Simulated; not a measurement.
# Ta2C: substituted relatives, part 4 of 4

The structure type of Ta2C is kept and its elements are changed: Ta → Nb; Ta → Mo. Wanted are volume, gap and formation energy of each.

DFT PBEsol, scalar-relativistic, plane waves, PAW.

### 9 The relaxation (Mo2C)

input.yaml

```yaml
crystal:
  lattice:
    - [3.0317560585, 0.0, 0.0]
    - [-1.5158780293, 2.6255777648, 0.0]
    - [0.0, 0.0, 4.6201519114]
  atoms:
    - { symbol: Mo, position: [0.3333333333, 0.6666666667, 0.2499175995] }
    - { symbol: Mo, position: [0.6666666667, 0.3333333333, 0.7500824005] }
    - { symbol: C, position: [0.0, 0.0, 0.0] }
basis:
  ecutwfc: 420
kpoints:
  mp_grid: { grid: [18, 18, 10] }
hamiltonian:
  xc: pbesol
scf:
  occupations: { method: gaussian, width: 0.1 }
output:
  forces: true
  stress: true
  eigenvalues: true
relax:
  adjacent_minimum: "off"
  f_tol: 0.01
  max_steps: 60
  cell: { stress_tol: 0.1 }
```

Command:

```
$ dft run input.yaml --threads 1 --pin off --max-ram 2560MiB --backend cpu --events-out ev --progress --plain --runs-dir out
```

Log:

```text
Warning: RAYON_NUM_THREADS=1 ignored (pool sized by the plan → 1); use --threads N
Engine: dft, aarch64-unknown-linux-gnu
Pseudopotentials: kind: paw
Pseudopotential: Mo, paw, valence charge 14, recommended cutoff 420 eV (normal), Mo.paw
Pseudopotential: C, paw, valence charge 4, recommended cutoff 420 eV (normal), C.paw
Functional definition: PBEsol
  exchange = pbesol_x
  correlation = pbesol_c
Crystal: 3 atoms, lattice volume = 36.777 Å³
Basis set: ecut = 420 eV, 711 PW (Γ), exchange–correlation on 48×48×64 points (8 copies of the dense FFT grid, shifted against one another)
Bands: 20, of which v1, the nominal top of the filled ones, is band 16 counted from 1 (15 counted from 0)
Symmetry: 12 space group operations
Space group: P-3m1 (ITA 164), of the structure as read, at distance tolerance 3.3e-5 Å
k-points: 330 of 3240
Non-local potential: Mo, projectors of the file, l = 0: 3, l = 1: 2, l = 2: 2, l = 3: 1
Non-local potential: C, projectors of the file, l = 0: 2, l = 1: 2, l = 2: 1
PAW form: soft (Blöchl's): semilocal exchange-correlation on the pseudo side does not see the compensation charge
PAW frozen core: Mo, regenerated for the run's functional, and the local potential with it (the file was generated under x = pbe(κ = 0.804, μ = 0.2195149727645171), c = pbe(β = 0.06672455060314922))
PAW frozen core: C, regenerated for the run's functional, and the local potential with it (the file was generated under x = pbe(κ = 0.804, μ = 0.2195149727645171), c = pbe(β = 0.06672455060314922))
PAW one-centre angular grid: Mo, 590 points (default); XC on 64 Gauss nodes
PAW one-centre angular grid: C, 110 points (default); XC on 64 Gauss nodes
Initial density: superposition of atomic densities (neutral atoms: chi_scale 0, normalization atom), corrected by the library's trained network
Initial wavefunctions: pseudopotential atomic-orbital guess
Functional: x = pbesol(κ = 0.804, μ = 0.12345679012345678), c = pbesol(β = 0.046)
SCF iter   1: F=—  HF=-10042.019447 eV  |F-HF|=—  |Δ(HF+E_count)|=         —  Δρ=9.56e-3  dr2=3.14e-2  ethr=1.77e-3  ⟨swp⟩=5.1  Hψ=30183  notcnv=0
preconditioner: auto → none  [metal: Δε(μ)=0.014 eV  Ē_g=6.474 eV  σ=0.100 eV  W_gap=0.08  n_scr=8 (ndim 8)  ℏωp=24.5 eV  f_vac=0.000  D(μ)=1.29/eV (n_scr^D=8)  sad-step TF]
SCF iter   2: F=—  HF=-10042.013897 eV  |F-HF|=—  |Δ(HF+E_count)|=   5.55e-3  Δρ=5.24e-3  dr2=9.64e-3  ethr=9.81e-5  ⟨swp⟩=1.0  Hψ=9246  notcnv=0
SCF iter   3: F=—  HF=-10042.011585 eV  |F-HF|=—  |Δ(HF+E_count)|=   2.31e-3  Δρ=4.33e-4  dr2=5.79e-5  ethr=3.01e-5  ⟨swp⟩=2.0  Hψ=8551  notcnv=0
SCF iter   4: F=—  HF=-10042.011590 eV  |F-HF|=—  |Δ(HF+E_count)|=   4.38e-6  Δρ=1.58e-4  dr2=1.82e-5  ethr=1.81e-7  ⟨swp⟩=2.0  Hψ=11244  notcnv=0
SCF iter   5: F=—  HF=-10042.011587 eV  |F-HF|=—  |Δ(HF+E_count)|=   3.05e-6  Δρ=7.83e-5  dr2=3.16e-6  ethr=5.69e-8  ⟨swp⟩=2.0  Hψ=9385  notcnv=0
SCF iter   6: F=—  HF=-10042.011586 eV  |F-HF|=—  |Δ(HF+E_count)|=   6.20e-7  Δρ=2.59e-5  dr2=2.02e-7  ethr=9.89e-9  ⟨swp⟩=2.1  Hψ=9094  notcnv=0
SCF iter   7: F=-10042.011586 eV  HF=-10042.011586 eV  |F-HF|=5.67e-9  |Δ(HF+E_count)|=   3.66e-8  Δρ=6.23e-6  dr2=9.38e-9  ethr=3.13e-10  ⟨swp⟩=4.8  Hψ=22200  notcnv=0
the search or the solves at the SCF's close seem to have found levels that the self-consistency loop had missed (the run counts 1). By its estimate they hold under 1e-12 electrons; where the run keeps them, the occupations were computed again with them
SCF 1 converged in 7 iterations: F = -10042.011586 eV  dr2 = 9.38e-9
relax step   1: F+E_penalty+E_count = -10042.01158597 eV  Δ(F+E_penalty+E_count) = +0.000e0 eV  max|allowed force component| = 1.180e-1 eV/Å  Δτ_max = 0.0000 Å  P = +0.381 GPa  Ω = 36.777 Å³  (7 SCF iters, dr2 threshold 1.00e-7 eV, accepted)
Crystal: 3 atoms, lattice volume = 36.640 Å³
Initial density: handed on by an earlier stage of this run
Initial wavefunctions: those handed on with the density
iter 1 solved again at ethr=2.91e-6 eV; its pass at ethr=3.10e-3 eV (dr2=9.32e-4 eV) is discarded
SCF iter   1: F=—  HF=-10042.011159 eV  |F-HF|=—  |Δ(HF+E_count)|=         —  Δρ=1.30e-3  dr2=7.36e-4  ethr=2.91e-6  ⟨swp⟩=2.1  Hψ=38070  notcnv=0
preconditioner: auto → none  [metal: Δε(μ)=0.009 eV  Ē_g=6.491 eV  σ=0.100 eV  W_gap=0.05  n_scr=8 (ndim 8)  ℏωp=24.5 eV  f_vac=0.000  D(μ)=1.30/eV (n_scr^D=8)]
SCF iter   2: F=—  HF=-10042.011038 eV  |F-HF|=—  |Δ(HF+E_count)|=   1.20e-4  Δρ=5.77e-4  dr2=1.08e-4  ethr=2.30e-6  ⟨swp⟩=2.0  Hψ=9263  notcnv=0
SCF iter   3: F=—  HF=-10042.011033 eV  |F-HF|=—  |Δ(HF+E_count)|=   5.33e-6  Δρ=3.11e-4  dr2=2.09e-5  ethr=3.37e-7  ⟨swp⟩=2.0  Hψ=10064  notcnv=0
SCF iter   4: F=—  HF=-10042.011032 eV  |F-HF|=—  |Δ(HF+E_count)|=   9.47e-7  Δρ=1.42e-4  dr2=3.44e-6  ethr=6.54e-8  ⟨swp⟩=2.0  Hψ=7931  notcnv=0
iter 5 did not close the SCF: its close was put off for the readings that it lacked (scf_convergence_deferred on its scf_iter line)
SCF iter   5: F=-10042.011032 eV  HF=-10042.011032 eV  |F-HF|=5.26e-8  |Δ(HF+E_count)|=   7.73e-8  Δρ=3.67e-5  dr2=2.29e-7  ethr=1.08e-8  ⟨swp⟩=2.0  Hψ=7464  notcnv=0
SCF iter   6: F=-10042.011032 eV  HF=-10042.011032 eV  |F-HF|=2.62e-10  |Δ(HF+E_count)|=   5.15e-9  Δρ=5.21e-6  dr2=3.57e-9  ethr=7.15e-10  ⟨swp⟩=2.4  Hψ=23045  notcnv=0
SCF 2 converged in 6 iterations: F = -10042.011032 eV  dr2 = 3.57e-9
relax step   2: F+E_penalty+E_count = -10042.01103206 eV  Δ(F+E_penalty+E_count) = +5.539e-4 eV  max|allowed force component| = 1.219e-1 eV/Å  Δτ_max = 0.0085 Å  P = +0.817 GPa  Ω = 36.640 Å³  energy of the carried Pulay correction = +1.371e-4 eV  (6 SCF iters, dr2 threshold 3.00e-7 eV, rejected (line search))
Crystal: 3 atoms, lattice volume = 36.797 Å³
iter 1 solved again at ethr=3.15e-7 eV; its pass at ethr=3.10e-3 eV (dr2=1.01e-4 eV) is discarded
SCF iter   1: F=—  HF=-10042.011994 eV  |F-HF|=—  |Δ(HF+E_count)|=         —  Δρ=6.61e-4  dr2=8.52e-5  ethr=3.15e-7  ⟨swp⟩=2.6  Hψ=39383  notcnv=0
preconditioner: auto → none  [metal: Δε(μ)=0.002 eV  Ē_g=6.476 eV  σ=0.100 eV  W_gap=0.01  n_scr=8 (ndim 8)  ℏωp=24.5 eV  f_vac=0.000  D(μ)=1.30/eV (n_scr^D=8)]
SCF iter   2: F=—  HF=-10042.011999 eV  |F-HF|=—  |Δ(HF+E_count)|=   4.83e-6  Δρ=3.31e-4  dr2=1.72e-5  ethr=2.66e-7  ⟨swp⟩=2.0  Hψ=8620  notcnv=0
SCF iter   3: F=—  HF=-10042.012000 eV  |F-HF|=—  |Δ(HF+E_count)|=   1.65e-6  Δρ=1.30e-4  dr2=9.99e-6  ethr=5.38e-8  ⟨swp⟩=2.0  Hψ=10902  notcnv=0
SCF iter   4: F=—  HF=-10042.011999 eV  |F-HF|=—  |Δ(HF+E_count)|=   1.21e-6  Δρ=2.66e-5  dr2=7.18e-8  ethr=3.12e-8  ⟨swp⟩=2.0  Hψ=8949  notcnv=0
SCF iter   5: F=—  HF=-10042.011999 eV  |F-HF|=—  |Δ(HF+E_count)|=   8.70e-8  Δρ=3.48e-6  dr2=1.36e-9  ethr=2.24e-10  ⟨swp⟩=2.3  Hψ=10604  notcnv=0
SCF iter   6: F=-10042.011999 eV  HF=-10042.011999 eV  |F-HF|=1.09e-11  |Δ(HF+E_count)|=  2.22e-10  Δρ=9.10e-7  dr2=5.70e-11  ethr=1.00e-12  ⟨swp⟩=5.0  Hψ=24876  notcnv=0
SCF 3 converged in 6 iterations: F = -10042.011999 eV  dr2 = 5.70e-11
relax step   3: F+E_penalty+E_count = -10042.01199915 eV  Δ(F+E_penalty+E_count) = -4.132e-4 eV  max|allowed force component| = 3.917e-3 eV/Å  Δτ_max = 0.0037 Å  P = -0.136 GPa  Ω = 36.797 Å³  energy of the carried Pulay correction = -1.974e-5 eV  (6 SCF iters, accepted)
Crystal: 3 atoms, lattice volume = 36.776 Å³
iter 1 solved again at ethr=1.84e-8 eV; its pass at ethr=3.10e-3 eV (dr2=5.89e-6 eV) is discarded
SCF iter   1: F=—  HF=-10042.012016 eV  |F-HF|=—  |Δ(HF+E_count)|=         —  Δρ=1.06e-4  dr2=4.54e-6  ethr=1.84e-8  ⟨swp⟩=2.0  Hψ=37758  notcnv=0
preconditioner: auto → none  [metal: Δε(μ)=0.003 eV  Ē_g=6.481 eV  σ=0.100 eV  W_gap=0.01  n_scr=8 (ndim 8)  ℏωp=24.5 eV  f_vac=0.000  D(μ)=1.30/eV (n_scr^D=8)]
SCF iter   2: F=—  HF=-10042.012028 eV  |F-HF|=—  |Δ(HF+E_count)|=   1.23e-5  Δρ=2.68e-5  dr2=1.15e-7  ethr=1.42e-8  ⟨swp⟩=2.0  Hψ=8835  notcnv=0
iter 3 did not close the SCF: its close was put off for the readings that it lacked (scf_convergence_deferred on its scf_iter line)
SCF iter   3: F=-10042.012028 eV  HF=-10042.012028 eV  |F-HF|=2.75e-9  |Δ(HF+E_count)|=   9.11e-9  Δρ=1.02e-5  dr2=1.92e-8  ethr=3.60e-10  ⟨swp⟩=2.8  Hψ=11231  notcnv=0
iter 4 did not close the SCF: its close was put off for the readings that it lacked (scf_convergence_deferred on its scf_iter line)
SCF iter   4: F=-10042.012028 eV  HF=-10042.012028 eV  |F-HF|=4.24e-9  |Δ(HF+E_count)|=   2.54e-9  Δρ=2.65e-6  dr2=5.08e-9  ethr=6.00e-11  ⟨swp⟩=2.0  Hψ=9342  notcnv=0
iter 5 did not close the SCF: its close was put off for the readings that it lacked (scf_convergence_deferred on its scf_iter line)
SCF iter   5: F=-10042.012028 eV  HF=-10042.012028 eV  |F-HF|=1.56e-10  |Δ(HF+E_count)|=  9.66e-10  Δρ=7.57e-7  dr2=2.33e-10  ethr=1.59e-11  ⟨swp⟩=2.0  Hψ=9392  notcnv=0
SCF iter   6: F=-10042.012028 eV  HF=-10042.012028 eV  |F-HF|=1.82e-12  |Δ(HF+E_count)|=  3.46e-11  Δρ=2.23e-7  dr2=5.02e-12  ethr=1.00e-12  ⟨swp⟩=1.0  Hψ=16653  notcnv=0
SCF 4 converged in 6 iterations: F = -10042.012028 eV  dr2 = 5.02e-12
relax step   4: F+E_penalty+E_count = -10042.01202830 eV  Δ(F+E_penalty+E_count) = -2.915e-5 eV  max|allowed force component| = 5.384e-4 eV/Å  Δτ_max = 0.0001 Å  P = +0.031 GPa  Ω = 36.776 Å³  energy of the carried Pulay correction = +1.110e-6 eV  (6 SCF iters, dr2 threshold 6.87e-8 eV, accepted)
Initial wavefunctions: pseudopotential atomic-orbital guess (no wavefunctions were taken with the density)
iter 1 solved again at ethr=5.26e-8 eV; its pass at ethr=3.10e-3 eV (dr2=1.68e-5 eV) is discarded
SCF iter   1: F=—  HF=-10042.012011 eV  |F-HF|=—  |Δ(HF+E_count)|=         —  Δρ=1.37e-6  dr2=1.17e-10  ethr=5.26e-8  ⟨swp⟩=3.5  Hψ=48128  notcnv=0
eigensolver tolerance schedule: the retry pair's looser diagonalisation over-reported the residual by 144166.06 of it (diagonalisation noise at an unbounded share of the residual, at the tolerance the schedule requests for it); recorded, not acted on — ethr = c·dr2/N_el stays at c = 1.0e-1
preconditioner: auto → none  [metal: Δε(μ)=0.003 eV  Ē_g=6.480 eV  σ=0.100 eV  W_gap=0.02  n_scr=8 (ndim 8)  ℏωp=24.5 eV  f_vac=0.000  D(μ)=1.30/eV (n_scr^D=8)]
SCF iter   2: F=—  HF=-10042.012024 eV  |F-HF|=—  |Δ(HF+E_count)|=   1.30e-5  Δρ=7.08e-7  dr2=6.23e-11  ethr=1.00e-12  ⟨swp⟩=3.6  Hψ=16814  notcnv=0
iter 3 did not close the SCF: its close was put off for the readings that it lacked (scf_convergence_deferred on its scf_iter line)
SCF iter   3: F=-10042.012024 eV  HF=-10042.012024 eV  |F-HF|=9.09e-12  |Δ(HF+E_count)|=  1.27e-11  Δρ=4.15e-7  dr2=9.41e-12  ethr=1.00e-12  ⟨swp⟩=1.1  Hψ=6648  notcnv=0
iter 4 did not close the SCF: its close was put off for the readings that it lacked (scf_convergence_deferred on its scf_iter line)
SCF iter   4: F=-10042.012024 eV  HF=-10042.012024 eV  |F-HF|=7.28e-12  |Δ(HF+E_count)|=  1.46e-11  Δρ=1.57e-7  dr2=5.65e-12  ethr=1.00e-12  ⟨swp⟩=1.0  Hψ=6600  notcnv=0
iter 5 did not close the SCF: its close was put off for the readings that it lacked (scf_convergence_deferred on its scf_iter line)
SCF iter   5: F=-10042.012024 eV  HF=-10042.012024 eV  |F-HF|=5.46e-12  |Δ(HF+E_count)|=    0.00e0  Δρ=4.84e-8  dr2=1.64e-12  ethr=1.00e-12  ⟨swp⟩=1.0  Hψ=6600  notcnv=0
iter 6 did not close the SCF: its close was put off for the readings that it lacked (scf_convergence_deferred on its scf_iter line)
SCF iter   6: F=-10042.012024 eV  HF=-10042.012024 eV  |F-HF|=3.64e-12  |Δ(HF+E_count)|=  1.82e-12  Δρ=3.16e-8  dr2=4.09e-13  ethr=1.00e-12  ⟨swp⟩=1.0  Hψ=6600  notcnv=0
SCF iter   7: F=-10042.012024 eV  HF=-10042.012024 eV  |F-HF|=1.82e-12  |Δ(HF+E_count)|=    0.00e0  Δρ=1.07e-8  dr2=2.23e-14  ethr=1.00e-12  ⟨swp⟩=2.0  Hψ=15217  notcnv=0
SCF 5 converged in 7 iterations: F = -10042.012024 eV  dr2 = 2.23e-14
relax step   5: F+E_penalty+E_count = -10042.01202385 eV  Δ(F+E_penalty+E_count) = +4.447e-6 eV  max|allowed force component| = 5.366e-4 eV/Å  Δτ_max = 0.0000 Å  P = +0.031 GPa  Ω = 36.776 Å³  stress off target by 4.14e-2 GPa  SCF on the basis re-selected at this cell (its energy is not comparable with the rows above)  (7 SCF iters)
basis re-selected at this cell: Δ(F+E_penalty+E_count) = +4.447e-6 eV, ΔP = -0.000 GPa vs the last step (what re-selecting the basis moved, of the pressure what is left beyond the Pulay correction that the steps carried, after the strain that the cell walked since its last selection, with what the two solves' SCF thresholds leave and, on support functions, any second-order correction that the steps lacked; it is no measure of the basis error at this ecutwfc). This SCF's stress stands 4.14e-2 GPa from its target on what of the cell is left free (relax.cell.stress_tol is 1.00e-1 GPa) and its largest allowed force component is 5.37e-4 eV/Å (relax.f_tol is 1.00e-2 eV/Å): within both
SCF converged after 7 iterations
Free energy (F): -10042.012024 eV
Harris-Foulkes:  -10042.012024 eV  (|F-HF|=1.82e-12)
Internal energy: -10042.005525 eV  (E = F + TS)
E sigma→0 (E₀):  -10042.008775 eV
Entropy (-TS):   -0.006499 eV (-2.166 meV/atom)
Fermi energy:    20.203734 eV
--- Per-component energies (eV) ---
  E_band       = -103.496371
  E_kinetic    = 973.092099
  E_local      = -1711.685500  (includes V_loc(G=0)·N_el)
  E_nonlocal   = 314.924855
  E_hartree    = 567.241559
  E_xc         = -414.110419
  E_vxc        = -518.403968  (∫ρ·V_xc dr)
  E_paw        = -6382.191308  (= ΣΔE_a)
  E_vpaw       = -295.907020  (= ΣTr[D̂ρ^β])
  E_aug_tail   = 0.000045  (compensation charges beyond the density's cutoff)
  E_ewald      = -3389.716554
  E_core_change = 0.439699  (= ΣΔE_core)
  E_smearing   = -0.006499  (= −TS)
  E_closure    = -0.000000  (closes the sum)
  Σ components = -10042.012024   (vs F -10042.012024, Δ=0.00e0)
--- Forces (eV/Å), atoms counted from 1 ---
  atom   1  Mo     0.00000000    -0.00000000    -0.00053659
  atom   2  Mo    -0.00000000     0.00000000     0.00053659
  atom   3  C     -0.00000000     0.00000000     0.00000000
  max |Σ_I F_I| component: 3.70e-17 eV/Å
--- Stress (GPa, compression-positive) ---
        0.041433       0.000000       0.000000
        0.000000       0.041433       0.000000
        0.000000       0.000000       0.010831
  P = ⅓ Tr σ = 0.0312 GPa (0.312 kbar)
--- Band table (eV; the first three rows and the last of 330) ---
  k-point 0: bands = ["-41.2926", "-41.1144", "-15.9208", "-15.1461", "-15.1461", "-14.9916", "-14.9916", "-14.8361", "7.0601", "12.8027", "15.0949", "15.0949", "17.6971", "18.8176", "18.9003", "18.9003", "19.1283", "19.1283", "20.7349", "20.7349"]
  k-point 1: bands = ["-41.2883", "-41.1188", "-15.8962", "-15.1424", "-15.1424", "-14.9954", "-14.9954", "-14.8640", "7.0988", "12.7837", "15.0610", "15.0610", "17.6687", "18.7166", "18.7862", "18.7862", "19.2491", "19.2491", "20.8835", "20.8835"]
  k-point 2: bands = ["-41.2759", "-41.1316", "-15.8243", "-15.1315", "-15.1315", "-15.0065", "-15.0065", "-14.9445", "7.2031", "12.7272", "14.9780", "14.9780", "17.5923", "18.5054", "18.5334", "18.5334", "19.6014", "19.6014", "21.2011", "21.2011"]
  k-point 329: bands = ["-41.1242", "-41.1242", "-15.7138", "-15.7138", "-15.5455", "-15.4740", "-15.0183", "-15.0183", "8.3305", "13.6996", "13.6996", "15.0590", "17.5281", "17.9941", "17.9941", "19.6537", "20.6829", "20.6829", "23.4836", "23.4836"]
--- Relaxed structure (4 steps of the walk, 3 accepted, 1 SCFs on fresh bases) ---
  F+E_penalty+E_count = -10042.01202385 eV   max|allowed force component| = 5.366e-4 eV/Å   (the final SCF, on the basis selected at the relaxed cell)
  cell:  # Å, volume = 36.7758 Å³
    - [3.03117807633714, 2.8861892850465202e-11, -6.5954779008548046e-21]
    - [-1.5155890381935653, 2.625077217487979, 9.009590362650526e-21]
    - [-1.0050976807558687e-20, 1.0050976807340317e-20, 4.6217747168033085]
  atoms:
    - { symbol: Mo, position: [0.33333333333333326, 0.6666666666666665, 0.25073933450281705] }
    - { symbol: Mo, position: [0.6666666666666667, 0.3333333333333333, 0.749260665497183] }
    - { symbol: C, position: [8.347839862295287e-35, -3.5116290859579653e-35, -5.7896423144391314e-37] }
```

Wall time 59 s (1 thread of Arm Neoverse V2, shared host); peak memory 0.48 GiB.

Relaxation path:

| step | energy from step 1 (eV/cell) | largest force component (eV/Å) | pressure (GPa) | volume (Å³) |
| --- | --- | --- | --- | --- |
| 1 | 0.0000 | 0.1180 | 0.38 | 36.78 |
| 2 | 0.0006 | 0.1219 | 0.82 | 36.64 |
| 3 | -0.0004 | 0.0039 | -0.14 | 36.80 |
| 4 | -0.0004 | 0.0005 | 0.03 | 36.78 |
| 5 | -0.0004 | 0.0005 | 0.03 | 36.78 |

Step 1 is the start. Step 5 repeats the geometry before it on a plane-wave basis chosen anew for that cell, so its energy need not be comparable with the rows above. Step 2 was tried and not accepted.

|  | before | after | change |
| --- | --- | --- | --- |
| a (Å) | 3.032 | 3.031 | 0.0 % |
| b (Å) | 3.032 | 3.031 | 0.0 % |
| c (Å) | 4.620 | 4.622 | 0.0 % |
| volume (Å³/atom) | 12.26 | 12.26 | 0.0 % |
| shortest distance (Å) | 2.097 | 2.099 | +0.1 % |
| space group (0.01 Å) | P-3m1 | P-3m1 | same |

The run keeps the 12 symmetry operations of the start, so it could not have lowered the symmetry.

### 10 Side by side

Lengths are those of the vectors of the cell that was run:

```csv
swap,formula,volume (Å³/atom),a (Å),b (Å),c (Å),gap (eV),space group,ΔH_f (eV/atom)
none,Ta2C,13.61,3.095,3.095,4.921,metal,P-3m1 (164),-0.662
Ta → Nb,Nb2C,13.82,3.111,3.111,4.947,metal,P-3m1 (164),-0.540
Ta → Mo,Mo2C,12.26,3.031,3.031,4.622,metal,P-3m1 (164),-0.125
```

Lengths are those of the computed cell. Formation energies count from the elements' standard states in the same functional (gases as molecules), at zero temperature and without zero-point motion.

### 11 Results

The summary covers parts 1 to 4.

| quantity | value |
| --- | --- |
| Ta → Nb (Nb2C) | 13.82 Å³/atom, gap none (metal), ΔH_f -0.54 eV/atom |
| Ta → Mo (Mo2C) | 12.26 Å³/atom, gap none (metal), ΔH_f -0.12 eV/atom |

**Reading.** Per atom and against the relaxed parent, Nb2C is the largest of the new crystals (+1.5 %) and Mo2C the smallest (-9.9 %). All of them are metals at this level. Ta2C has the lowest formation energy in this structure (-0.66 eV/atom). A negative value alone does not show stability: other structures and competing compounds were not computed. Spin-orbit coupling is left out for Ta.
